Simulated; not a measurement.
**Pressure against volume in NaHF2**

The cell was found by a structure search, and a cell as deposited in COD relaxes into it.

These are results of an electronic-structure code, DFT PBE, scalar-relativistic, plane waves, PAW, not measurements. Settings of the last relaxation (4-atom cell): 420 eV, 12×12×12 k points, Gaussian smearing of 0.02 eV, no spin polarisation.

```xyz
4
Lattice="1.7661 1.0197 4.6243 -1.7661 1.0197 4.6243 0.0000 -2.0393 4.6243" Properties=species:S:1:pos:R:3 pbc="T T T"
Na    0.0000    0.0000    6.9364
H     0.0000    0.0000    0.0000
F     0.0000    0.0000    1.1469
F     0.0000    0.0000   12.7259
```

The cell was set to several volumes, with shape and atoms relaxed at each where symmetry leaves them free. Pressure is positive in compression, and energies count from the lowest row.

```csv
row,V (Å³/atom),P (GPa),ΔE (meV/atom),gap on mesh (eV)
1,10.992,4.93,20.8,7.27
2,11.367,?,?,?
3,11.742,2.08,4.7,7.03
4,12.116,0.96,1.2,6.92
5,12.491,0.02,0.0,6.81
6,12.866,-0.77,0.9,6.71
7,13.240,-1.45,3.5,6.62
8,13.740,-2.18,9.2,6.50
```

Task: Find B = −V·ΔP/ΔV from rows 4 and 6 and from rows 1 and 3, and from the two its slope B′ and its value B0 at zero pressure.

Result: Rows 4 and 6 give −(12.116 + 12.866)/2 × (-0.77 − (0.96))/(12.866 − 12.116) = 28.8 GPa at a mean pressure of 0.09 GPa. Rows 1 and 3 give −(10.992 + 11.742)/2 × (2.08 − (4.93))/(11.742 − 10.992) = 43.2 GPa at a mean pressure of 3.50 GPa. So B′ = (43.2 − 28.8)/(3.50 − (0.09)) = 4.22 and B0 = 28.8 − 4.22 × (0.09) = 28.4 GPa. A third-order Birch–Murnaghan fit to all the energies gives B0 = 28.7 GPa and B′ = 4.5.

Task: Estimate the pressure and energy of row 2.

Result: From row 5, V0 = 12.491 × (1 + (0.02)/28.4) = 12.500 Å³/atom. Murnaghan's form P = (B0/B′)·[(V0/V)^B′ − 1] gives (28.4/4.22) × [(12.500/11.367)^4.22 − 1] = 3.32 GPa; the computed pressure is 3.39 GPa, so the estimate is off by -0.07 GPa. The work of compression from row 3, with the mean of the two pressures, gives ΔE = 4.7 + (3.32 + 2.08)/2 × (11.742 − 11.367)/160.2 × 1000 = 11.0 meV/atom (1 eV/Å³ = 160.2 GPa); the computed value is 11.1 meV/atom.

Task: Fit the gap against pressure through the other rows and estimate it at the computed pressure of row 2.

Result: Over the 7 rows the mean pressure is 0.5129 GPa and the mean gap is 6.837 eV. The sums of products of deviations are S_xx = 35.16 and S_xy = 3.762, so the slope is 3.762/35.16 = 0.107 (r = 0.99, rms misfit 0.03 eV). At 3.39 GPa the line gives 6.837 + (0.107) × (3.39 − 0.5129) = 7.14 eV. The computed value is 7.14 eV, so the line is off by 0.00 eV, no more than the largest miss among the fitted rows (0.05 eV).

Kohn–Sham gaps at this level usually fall short of measured ones. All volumes keep the k mesh of the relaxed cell. A later test with randomly moved atoms came back to the same energy, though modes that don't fit the test's cell weren't probed.

Wall time of the runs, where recorded: PBE fixed-volume relaxation (7 runs, 4 atoms), 21 to 41 s each; PBE cell relaxation (4 runs, 4 to 8 atoms), 22 to 39 s each. They ran on one thread of Arm Neoverse V2. Launch command: `dft run input.yaml --threads 1 --pin off --max-ram 2560MiB --backend cpu --events-out ev --progress --plain --runs-dir out`. The times give a sense of scale, and aren't a controlled comparison. The hosts were shared with other jobs. The program was a development build.
